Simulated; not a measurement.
# MoSe2: band structure with PBE

Aim: the band structure of MoSe2 with PBE.

Program: an electronic-structure code. These are calculated values, not measurements. Logs are shortened: lines on timing, memory, paths and dates and some standing lists are left out, and cuts for length are marked.

### Step 1. Starting point

The cell holds a slab with vacuum, 12 atoms: a = 3.321 Å, b = 3.321 Å, c = 36.044 Å, α = 90.00°, β = 90.00°, γ = 120.00°.

### Step 2. Band structure, PBE

input.yaml reads:

```yaml
crystal:
  lattice:
    - [3.3211509288, 0.0, 0.0]
    - [-1.6605754644, 2.8762010742, 0.0]
    - [0.0, 0.0, 36.0444960177]
  atoms:
    - { symbol: Mo, position: [0.3333333333, 0.6666666667, 0.09443561] }
    - { symbol: Mo, position: [0.3333333333, 0.6666666667, 0.71745769] }
    - { symbol: Mo, position: [0.6666666667, 0.3333333333, 0.28254231] }
    - { symbol: Mo, position: [0.6666666667, 0.3333333333, 0.90556439] }
    - { symbol: Se, position: [0.6666666667, 0.3333333333, 0.04853547] }
    - { symbol: Se, position: [0.6666666667, 0.3333333333, 0.67161691] }
    - { symbol: Se, position: [0.3333333333, 0.6666666667, 0.2366364] }
    - { symbol: Se, position: [0.3333333333, 0.6666666667, 0.85966561] }
    - { symbol: Se, position: [0.6666666667, 0.3333333333, 0.14033439] }
    - { symbol: Se, position: [0.6666666667, 0.3333333333, 0.7633636] }
    - { symbol: Se, position: [0.3333333333, 0.6666666667, 0.32838309] }
    - { symbol: Se, position: [0.3333333333, 0.6666666667, 0.95146453] }
hamiltonian:
  xc: pbe
  pseudopotentials: { kind: paw }
kpoints:
  mp_grid: { grid: [9, 9, 1] }
  band_path:
    path:
      - [[0.0, 0.0, 0.0], [0.5, 0.0, 0.0], [0.3333333333, 0.3333333333, 0.0], [0.0, 0.0, 0.0], [0.0, 0.0, 0.5], [0.5, 0.0, 0.5], [0.3333333333, 0.3333333333, 0.5], [0.0, 0.0, 0.5]]
      - [[0.5, 0.0, 0.5], [0.5, 0.0, 0.0]]
      - [[0.3333333333, 0.3333333333, 0.0], [0.3333333333, 0.3333333333, 0.5]]
    npoints: 10
scf:
  occupations: { method: fermi_dirac, width: 0.05 }
  n_extra_bands: 30
output:
  forces: true
  stress: true
  eigenvalues: true
  fatbands: false
  write_density: true
  write_potential: true
  elf: true
  volumetric_format: npy
```

Potentials or basis: built-in PAW.

The run is started by

```
dft run input.yaml --threads 4 --pin off --max-ram 11264MiB --backend cpu --events-out ev --progress --plain --runs-dir out
```

The log of the run:

```text
Warning: RAYON_NUM_THREADS=4 ignored (pool sized by the plan → 4); use --threads N
scf.n_extra_bands = 30 over 92 filled bands (N_el = 184.0): the run solves 122 bands
Engine: dft, aarch64-unknown-linux-gnu
[... 78 lines left out ...]
  k-point 0: bands = ["-53.9444", "-53.9444", "-53.9423", "-53.9423", "-40.4908", "-40.4908", "-40.4908", "-40.4908", "-40.4902", "-40.4902", "-40.4902", "-40.4902", "-40.4878", "-40.4878", "-40.4878", "-40.4878", "-40.4818", "-40.4818", "-40.4818", "-40.4818", "-40.4511", "-40.4511", "-40.4511", "-40.4511", "-40.4500", "-40.4500", "-40.4499", "-40.4499", "-40.4480", "-40.4480", "-40.4480", "-40.4480", "-40.4393", "-40.4393", "-40.4393", "-40.4393", "-40.4356", "-40.4356", "-40.4332", "-40.4331", "-40.4319", "-40.4319", "-40.4222", "-40.4221", "-28.0864", "-28.0864", "-28.0843", "-28.0843", "-27.9280", "-27.9280", "-27.9280", "-27.9280", "-27.9262", "-27.9262", "-27.9262", "-27.9262", "-7.3770", "-7.3423", "-7.2951", "-7.2603", "-6.3713", "-6.3109", "-6.2395", "-6.1920", "1.1700", "1.3348", "1.5661", "1.7567", "4.4313", "4.6829", "4.6829", "4.6845", "4.6845", "4.6869", "4.6869", "4.6890", "4.6890", "4.8127", "5.3304", "5.6693", "5.6693", "5.6750", "5.6750", "5.6823", "5.6823", "5.6872", "5.6872", "5.8356", "6.4510", "6.7563", "6.9958", "7.1195", "9.7003", "9.7003", "9.7096", "9.7096", "9.7227", "9.7227", "9.7296", "9.7296", "9.9367", "9.9367", "9.9662", "9.9662", "9.9979", "9.9979", "10.0166", "10.0166", "11.5907", "11.8321", "12.3636", "12.6582", "12.6953", "12.8965", "13.7053", "14.9626", "15.0946", "15.2352", "15.2550", "15.3427", "15.3446", "15.7496"]
  k-point 1: bands = ["-53.9419", "-53.9419", "-53.9398", "-53.9398", "-40.4907", "-40.4907", "-40.4903", "-40.4903", "-40.4902", "-40.4902", "-40.4897", "-40.4897", "-40.4877", "-40.4877", "-40.4873", "-40.4873", "-40.4818", "-40.4818", "-40.4813", "-40.4813", "-40.4512", "-40.4512", "-40.4512", "-40.4512", "-40.4502", "-40.4501", "-40.4500", "-40.4500", "-40.4481", "-40.4481", "-40.4480", "-40.4480", "-40.4395", "-40.4395", "-40.4394", "-40.4394", "-40.4354", "-40.4354", "-40.4330", "-40.4329", "-40.4317", "-40.4317", "-40.4219", "-40.4219", "-28.0801", "-28.0801", "-28.0780", "-28.0780", "-27.9568", "-27.9568", "-27.9550", "-27.9550", "-27.9346", "-27.9346", "-27.9327", "-27.9327", "-7.2137", "-7.1796", "-7.1330", "-7.0987", "-6.2800", "-6.2220", "-6.1540", "-6.1091", "1.3686", "1.5305", "1.7602", "1.9516", "4.1520", "4.2666", "4.2708", "4.2775", "4.2817", "4.4388", "4.7419", "4.8445", "4.8475", "4.8518", "4.8551", "4.9216", "5.4070", "5.4141", "5.4231", "5.4293", "5.7360", "5.8006", "5.9555", "6.2166", "6.4446", "6.6956", "6.8433", "6.9114", "9.3011", "9.3106", "9.3128", "9.3458", "9.3460", "9.4387", "9.4938", "9.5347", "9.6799", "9.7097", "9.7511", "9.7816", "9.9354", "9.9594", "9.9807", "9.9916", "11.8838", "12.1827", "13.1528", "13.4153", "13.4247", "13.6703", "14.0359", "15.2029", "15.3680", "15.7586", "15.7843", "16.1016", "16.1934", "16.3327"]
  k-point 2: bands = ["-53.9357", "-53.9357", "-53.9336", "-53.9336", "-40.4907", "-40.4907", "-40.4902", "-40.4902", "-40.4892", "-40.4892", "-40.4886", "-40.4886", "-40.4877", "-40.4877", "-40.4862", "-40.4862", "-40.4817", "-40.4817", "-40.4802", "-40.4802", "-40.4514", "-40.4514", "-40.4513", "-40.4513", "-40.4507", "-40.4506", "-40.4501", "-40.4501", "-40.4484", "-40.4484", "-40.4482", "-40.4482", "-40.4398", "-40.4398", "-40.4395", "-40.4395", "-40.4348", "-40.4348", "-40.4324", "-40.4323", "-40.4312", "-40.4312", "-40.4214", "-40.4214", "-28.0641", "-28.0641", "-28.0621", "-28.0621", "-28.0291", "-28.0290", "-28.0272", "-28.0272", "-27.9511", "-27.9511", "-27.9492", "-27.9492", "-6.7647", "-6.7330", "-6.6894", "-6.6571", "-6.0295", "-5.9793", "-5.9214", "-5.8838", "1.8363", "1.9800", "2.1884", "2.3659", "3.3641", "3.3776", "3.4010", "3.4383", "3.5567", "3.7282", "3.8793", "3.9585", "4.8661", "4.8751", "4.8869", "4.8953", "5.2697", "5.2777", "5.2877", "5.2947", "5.4720", "5.5876", "5.7729", "5.9640", "6.1966", "6.2592", "6.2921", "6.3020", "8.5871", "8.7109", "8.8794", "9.0591", "9.1874", "9.1942", "9.2216", "9.2657", "9.2961", "9.3744", "9.5244", "9.6285", "10.3635", "10.4048", "10.4520", "10.4822", "12.5278", "12.8093", "13.9358", "14.2054", "14.3037", "14.7088", "14.8837", "15.6224", "15.6479", "15.7101", "15.8488", "15.9002", "15.9463", "16.1017"]
  k-point 11: bands = ["-53.9208", "-53.9208", "-53.9187", "-53.9187", "-40.4889", "-40.4889", "-40.4883", "-40.4883", "-40.4878", "-40.4878", "-40.4877", "-40.4877", "-40.4856", "-40.4856", "-40.4853", "-40.4853", "-40.4796", "-40.4796", "-40.4793", "-40.4793", "-40.4526", "-40.4526", "-40.4518", "-40.4518", "-40.4510", "-40.4509", "-40.4505", "-40.4505", "-40.4492", "-40.4492", "-40.4485", "-40.4485", "-40.4406", "-40.4406", "-40.4399", "-40.4399", "-40.4336", "-40.4336", "-40.4309", "-40.4309", "-40.4299", "-40.4299", "-40.4200", "-40.4200", "-28.1118", "-28.1118", "-28.1100", "-28.1100", "-28.0795", "-28.0795", "-28.0777", "-28.0777", "-28.0257", "-28.0257", "-28.0236", "-28.0236", "-5.3543", "-5.3543", "-5.3489", "-5.3489", "-5.2296", "-5.2296", "-5.2227", "-5.2227", "1.8237", "1.8498", "1.8845", "1.9101", "2.3654", "2.3654", "2.3820", "2.3820", "2.8585", "2.9020", "2.9544", "2.9901", "3.3977", "3.3977", "3.4604", "3.4604", "3.9380", "3.9380", "4.0201", "4.0201", "4.8024", "4.8024", "4.8383", "4.8383", "6.8223", "6.8502", "6.8870", "6.9144", "8.3000", "8.3000", "8.3012", "8.3012", "9.2326", "9.3981", "9.6168", "9.7889", "9.9208", "9.9208", "9.9458", "9.9458", "11.1760", "11.1760", "11.2229", "11.2229", "12.9101", "13.2266", "13.6467", "13.8019", "13.8019", "13.9424", "13.9424", "14.0138", "15.7774", "15.7774", "16.1327", "16.1327", "16.8022", "17.0345"]
```

Run time: 39 s. Hardware: 4 threads of Arm Neoverse V2, shared host; peak memory 2.4 GiB.

What came out:

| Quantity | Value |
| --- | --- |
| Free energy | -63584.8769 eV |
| Largest force | 0.260 eV/Å |
| Band gap on the k mesh | 1.18 eV, indirect (least direct gap 1.39 eV) |
| Band gap along the path | 1.17 eV, indirect (least direct gap 1.39 eV) |

Forces on the atoms (eV/Å):
```
Mo   0.000  0.000 -0.002
Mo   0.000  0.000  0.010
Mo   0.000  0.000 -0.010
Mo   0.000  0.000  0.002
Se   0.000  0.000 -0.203
Se   0.000  0.000 -0.260
Se   0.000  0.000 -0.201
Se   0.000  0.000 -0.200
Se   0.000  0.000  0.200
Se   0.000  0.000  0.201
Se   0.000  0.000  0.260
Se   0.000  0.000  0.203
```

Stress tensor (GPa, compression positive):
```
0.57 0.00 0.00
0.00 0.57 0.00
0.00 0.00 1.78
```

Levels at the corners of the path, in eV from the valence-band top:
```tsv
point	band 89	band 90	band 91	band 92	band 93	band 94	band 95	band 96
Γ	-0.67	-0.36	-0.12	0.00	2.58	2.58	2.59	2.59
M	-0.94	-0.92	-0.92	-0.91	1.61	1.61	1.62	1.63
K	-0.30	-0.27	-0.23	-0.21	1.18	1.18	1.18	1.18
Γ	-0.67	-0.36	-0.12	0.00	2.58	2.58	2.59	2.59
A	-0.67	-0.36	-0.12	0.00	2.58	2.58	2.59	2.59
L	-0.94	-0.92	-0.92	-0.91	1.61	1.61	1.62	1.63
H	-0.30	-0.27	-0.23	-0.21	1.18	1.18	1.18	1.18
A	-0.67	-0.36	-0.12	0.00	2.58	2.58	2.59	2.59
L	-0.94	-0.92	-0.92	-0.91	1.61	1.61	1.62	1.63
M	-0.94	-0.92	-0.92	-0.91	1.61	1.61	1.62	1.63
K	-0.30	-0.27	-0.23	-0.21	1.18	1.18	1.18	1.18
H	-0.30	-0.27	-0.23	-0.21	1.18	1.18	1.18	1.18
```

A hybrid or GW would open this gap; PBE tends to underestimate it.
